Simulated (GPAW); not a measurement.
Runs of GPAW 26.7.0 on Al3Cu2. It takes space group P-3m1 (No. 164, trigonal). Conventional cell: a = 4.092 Å, b = 4.092 Å, c = 4.993 Å, α = 90.00°, β = 90.00°, γ = 120.00°. Around Cu (site symmetry 3m) lie 8 Al at 2.44 to 2.55 Å. Al (site symmetry 3m) is surrounded by 5 Cu at 2.44 to 2.55 Å and 3 Al at 2.80 Å. Al (site symmetry -3m) has 6 Cu at 2.49 Å as nearest neighbours. The cell comes from a database or a generator and needn't be the stable form of this composition.

```csv
task,level,potentials or basis,cell,k mesh,optimizer,fmax,max steps,convergence,band path,gap on the mesh (eV),pressure (GPa),V0 of scaled cells (Å³/atom),relaxed volume (Å³/atom),B0 (GPa),largest force (eV/Å)
relaxation of cell and atoms,PBEsol,"PAW data sets generated in the run's folder for this functional, pw",relaxed,6 × 6 × 4,BFGS,0.02 eV/Å,60,density=1e-05 forces=0.0001,-,none,-0.1,-,(c),-,0.02
relaxation of cell and atoms,PBEsol+D3(BJ),"PAW data sets generated in the run's folder for this functional, pw",relaxed,6 × 6 × 4,BFGS,0.02 eV/Å,60,density=1e-05 forces=0.0001,-,none,0.0,-,14.06,-,0.01
band structure,LDA,"the program's PAW data sets (release 1.2.1) made for this functional, pw",as given,6 × 6 × 5,-,-,-,-,"GMKGALHA,LM,KH",-,-2.9,-,-,-,0.05
relaxation of cell and atoms,PBEsol+D3(BJ)+ATM,"PAW data sets generated in the run's folder for this functional, pw",relaxed,6 × 6 × 4,BFGS,0.02 eV/Å,60,density=1e-05 forces=0.0001,-,none,0.0,-,14.15,-,-
equation of state,LDA,"the program's PAW data sets (release 1.2.1) made for this functional, pw",as given,6 × 6 × 5,-,-,-,-,-,-,-,(b),-,120,-
band structure,PBEsol,"PAW data sets generated in the run's folder for this functional, pw",as given,6 × 6 × 5,-,-,-,-,"GMKGALHA,LM,KH",-,1.0,-,-,-,0.07
relaxation of cell and atoms,PBEsol+D4,"PAW data sets generated in the run's folder for this functional, pw",relaxed,6 × 6 × 4,BFGS,0.02 eV/Å,60,density=1e-05 forces=0.0001,-,none,0.1,-,14.28,-,0.01
equation of state,PBEsol,"PAW data sets generated in the run's folder for this functional, pw",as given,8 × 8 × 6,-,-,-,-,-,-,-,(a),-,111,-
```

Alike in all rows: no spin polarisation; cutoff (eV) 600; smearing fermi-dirac 0.05 eV.

Problem. Fill in the values left out.

Solution. (a) 14.61; (b) 14.13; (c) 14.61.

Caveats: with this Cu data set, volumes or pressures lay over 1.5 % or 2 GPa off other programs in two to four cells of ten; the real-space grid changes only in steps as the cell moves (some runs); pairwise dispersion overbinds metals, which lowers pressure and volume (some runs); the cell was scaled at fixed shape and fractional positions, which overstates the stiffness of a crystal with free parameters, most of all of layers and chains (some runs).

A k mesh can miss the band edges.

A gap of «none» marks a metal or a gap under the smearing width.

Not every run made on this cell is shown here.

Run times: 8 timed runs behind this (inputs of 5 atoms) took 1.8 to 11 min of wall time each (median 3 min), on one thread of various Arm Neoverse and Intel Xeon processors. For example: LDA band structure, 1.8 min; PBEsol band structure, 2.1 min; PBEsol+D3(BJ) cell relaxation, 2.8 min; PBEsol+D4 cell relaxation, 3.4 min; LDA equation of state, 5.1 min; PBEsol equation of state, 11 min. The times give a sense of scale, and aren't a controlled comparison. The hosts were shared, so the times are rough.
